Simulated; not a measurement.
A 4-atom cell of SrGaSiH started from a crystallographic database with hydrogen sites as listed at its r2SCAN geometry, run in a PAW code at 3 levels of theory. Non-magnetic throughout; all numbers are computed.

The LDA input:
```yaml
crystal:
  lattice:
    - [4.1663192324, 0.0, 0.0]
    - [-2.0831596162, 3.6081382956, 0.0]
    - [0.0, 0.0, 4.9785638247]
  atoms:
    - { symbol: Sr, position: [0.0, 0.0, -0.0001162635] }
    - { symbol: Ga, position: [0.6666666667, 0.3333333333, 0.5500370173] }
    - { symbol: Si, position: [0.3333333333, 0.6666666667, 0.4475312807] }
    - { symbol: H, position: [0.6666666667, 0.3333333333, 0.8994479655] }
kpoints:
  mp_grid: { grid: [12, 12, 6] }
  band_path:
    path:
      - [0.0, 0.0, 0.0]
      - [0.5, 0.0, 0.0]
      - [0.3333333333, 0.3333333333, 0.0]
      - [0.0, 0.0, 0.5]
      - [0.5, 0.0, 0.5]
      - [0.3333333333, 0.3333333333, 0.5]
      - [-0.020833, 0.007812, -0.5]
      - [0.0, 0.5, 0.0]
    npoints: 1
hamiltonian:
  xc: lda
scf:
  occupations: { method: fixed }
  n_extra_bands: 5
output:
  forces: true
  stress: true
  eigenvalues: true
```

Main results, then, where recorded, the levels near the gap in eV from the Fermi energy (columns number the bands from 0), one row a point of the path (Γ, M, K, A, L, H, (-0.021, 0.008, -1/2), M):
```
Crystal: 4 atoms, lattice volume = 74.841 Å³
Symmetry: 6 space group operations
Space group: P3m1 (ITA 156)
```
```
Basis set: ecut = 420 eV, 1427 PW (Γ)
Bands: 19, of which v1, the nominal top of the filled ones, is band 14 counted from 1 (13 counted from 0)
k-points: 100 of 864 (time reversal used)
Free energy (F): -7777.492303 eV
Fermi energy:    7.849069 eV
--- Forces (eV/Å), atoms counted from 1 ---
  atom   1  Sr      0.00000      0.00000    -0.01567
  atom   2  Ga      0.00000      0.00000    -0.03064
  atom   3  Si      0.00000      0.00000    -0.04244
  atom   4  H       0.00000      0.00000      0.08876
--- Stress (GPa, compression-positive) ---
       -3.424484       0.000000       0.000000
        0.000000      -3.424484       0.000000
        0.000000       0.000000      -3.104333
  P = ⅓ Tr σ = -3.3178 GPa (-33.178 kbar)
```
```tsv
band_11	band_12	band_13	band_14	band_15	band_16
-1.795	-0.719	-0.719	0.799	3.117	3.117
-3.431	-1.764	-0.837	0.330	1.583	2.726
-3.973	-3.025	-0.908	0.719	2.472	3.976
-0.264	-0.264	0.000	1.013	1.678	1.678
-4.300	-2.101	-1.686	1.268	2.936	4.074
-4.094	-3.283	-1.330	2.146	4.116	4.154
-0.343	-0.279	0.003	1.064	1.694	1.696
-3.431	-1.764	-0.837	0.330	1.583	2.726
```

LDA gives an indirect gap of 0.33 eV, from k = (-0.021, 0.008, -1/2) to M; the least direct gap is 1.01 eV at A.

PBE+SOC. Against the first input these blocks differ (the band path and keys that only write files left aside):
```yaml
hamiltonian:
  xc: pbe
scf:
  occupations: { method: fermi_dirac, width: 0.02 }
  n_extra_bands: 10
magnetization:
  noncollinear: true
  spin_orbit: true
```

```
Basis set: ecut = 420 eV, 1427 PW (Γ)
Bands: 38, of which v1, the nominal top of the filled ones, is band 28 counted from 1 (27 counted from 0)
k-points: 100 of 864 (time reversal used)
Free energy (F): -7981.278600 eV
Fermi energy:    8.248015 eV
--- Forces (eV/Å), atoms counted from 1 ---
  atom   1  Sr      0.00000      0.00000      0.01997
  atom   2  Ga      0.00000      0.00000    -0.10105
  atom   3  Si      0.00000      0.00000    -0.07763
  atom   4  H       0.00000      0.00000      0.15872
--- Stress (GPa, compression-positive) ---
        1.119543       0.000000       0.000000
        0.000000       1.119543       0.000000
        0.000000       0.000000       0.855644
  P = ⅓ Tr σ = 1.0316 GPa (10.316 kbar)
```
```tsv
band_22	band_23	band_24	band_25	band_26	band_27	band_28	band_29	band_30	band_31	band_32	band_33
-1.916	-1.916	-0.875	-0.875	-0.816	-0.816	0.745	0.745	2.966	2.966	3.026	3.026
-3.620	-3.620	-1.913	-1.913	-0.993	-0.993	0.246	0.246	1.539	1.539	2.658	2.658
-4.114	-4.082	-3.220	-3.218	-1.062	-1.057	0.634	0.655	2.393	2.412	3.929	3.930
-0.445	-0.445	-0.373	-0.373	-0.224	-0.224	1.019	1.019	1.582	1.582	1.617	1.617
-4.485	-4.485	-2.238	-2.238	-1.826	-1.826	1.172	1.172	2.886	2.886	4.035	4.035
-4.311	-4.262	-3.454	-3.419	-1.515	-1.467	2.135	2.143	4.054	4.060	4.121	4.138
-0.502	-0.498	-0.409	-0.407	-0.223	-0.215	1.064	1.068	1.596	1.602	1.633	1.635
-3.620	-3.620	-1.913	-1.913	-0.993	-0.993	0.246	0.246	1.539	1.539	2.658	2.658
```

With PBE+SOC the valence top lies at k = (-0.021, 0.008, -1/2) and the conduction bottom at M, 0.46 eV higher; the smallest vertical gap, at M, is 1.24 eV. The mean pressure at these positions is +1.03 GPa, compression counted positive.

HSE06. Against the first input these blocks differ (the band path and keys that only write files left aside):
```yaml
kpoints:
  mp_grid: { grid: [6, 6, 4] }
hamiltonian:
  xc: hse06
```

```
Basis set: ecut = 420 eV, 1427 PW (Γ)
Bands: 19, of which v1, the nominal top of the filled ones, is band 14 counted from 1 (13 counted from 0)
k-points: 24 of 144 (time reversal used)
Exchange kernel: α = 0.2500, screened, ω = 0.2079 Å⁻¹, Wigner–Seitz truncation, v(0) = 1046.2916 eV·Å³, q-mesh 6×6×4
hybrid outer 1: dexx = +1.057e-2 eV, tail = 2.48e-5 eV
hybrid outer 2: dexx = +8.105e-7 eV, tail = 1.31e-8 eV, Δε = 2.26e-3 eV, ΔF = 3.52e-3 eV/Å
Free energy (F): -7984.242829 eV
Fermi energy:    7.714392 eV
--- Forces (eV/Å), atoms counted from 1 ---
  atom   1  Sr      0.00000      0.00000      0.01033
  atom   2  Ga      0.00000      0.00000    -0.04055
  atom   3  Si      0.00000      0.00000    -0.04632
  atom   4  H       0.00000      0.00000      0.07652
--- Stress (GPa, compression-positive) ---
        0.349536       0.000000       0.000000
        0.000000       0.349536       0.000000
        0.000000       0.000000       0.182948
  P = ⅓ Tr σ = 0.2940 GPa (2.940 kbar)
```
```tsv
band_11	band_12	band_13	band_14	band_15	band_16
-1.812	-0.595	-0.595	1.610	3.925	3.925
-3.763	-1.810	-0.775	0.948	2.412	3.508
-4.190	-3.312	-0.862	1.402	3.269	4.960
-0.148	-0.148	0.000	2.034	2.472	2.472
-4.750	-2.139	-1.759	1.979	3.861	5.156
-4.536	-3.501	-1.419	2.993	5.259	5.283
-0.218	-0.162	0.005	2.075	2.487	2.490
-3.763	-1.810	-0.775	0.948	2.412	3.508
```

HSE06 gives an indirect gap of 0.94 eV, from k = (-0.021, 0.008, -1/2) to M; the least direct gap is 1.72 eV at M. The mean stress, +0.3 GPa, is small, and the program warns that its thresholds are loose for a hybrid's stress.

The hybrids run on coarser meshes, which limits their stresses and small splittings of levels.

Totals of different functionals, or with and without spin-orbit coupling, can't be compared.

Only the levels marked +SOC include spin-orbit coupling.

The meshes of the hybrids are coarse, so their gaps aren't converged to the digits shown.

Cost: 6 timed runs behind this (inputs of 4 atoms) took 4.3 to 66 s of wall time each (median 13 s), on 2 threads of Intel Xeon 6975P-C (Granite Rapids). Among them: LDA single point, 4.3 s; PBE band structure, 5.7 s; PBE relaxation, 6.4 s; r2SCAN relaxation, 20 s; HSE06 single point, 66 s. Launch command: `dft run input.yaml --threads 2 --pin off --max-ram 2211MiB --backend cpu --events-out ev --progress --plain --runs-dir out`. Each time covers all that its run computed. The hosts were shared, so the times are rough. The program was a development build.
